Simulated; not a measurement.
**Ti3Al: the effect of functional**

Crystal: Ti3Al.

```xyz
4
Lattice="0.0000 3.2318 3.2318 3.2318 0.0000 3.2318 3.2318 3.2318 0.0000" Properties=species:S:1:pos:R:3 pbc="T T T"
Ti    0.0000    0.0000    0.0000
Ti    1.6159    1.6159    1.6159
Ti    4.8477    4.8477    4.8477
Al    3.2318    3.2318    3.2318
```

The cell comes from a database or a generator and needn't be the stable form of this composition.

Alike in all runs:

```yaml
Program: an electronic-structure code
Task: band structure
Potentials_or_basis: all-electron LAPW, scalar-relativistic
Cutoff: 217 eV
Basis_error_allowed: 0.002 eV/atom
k_mesh: 7 × 7 × 7
Occupations: fermi-dirac, width 0.05 eV
Spin: no spin polarisation
```

Q: One run gave: pressure -2.0 GPa. Which functional did it use?
A. r2SCAN
B. PBEsol
C. LDA

A: A.

```csv
functional,pressure (GPa)
PBEsol,-4.8
LDA,-8.6
r2SCAN,-2.0
```

Not every run made on this cell is shown here.

Timing: 3 timed runs behind this (inputs of 4 atoms) took 3.5 to 4.5 s of wall time each, on 2 threads of AMD EPYC 9R45 (Zen 5). The hosts were shared, and the program was a development build.
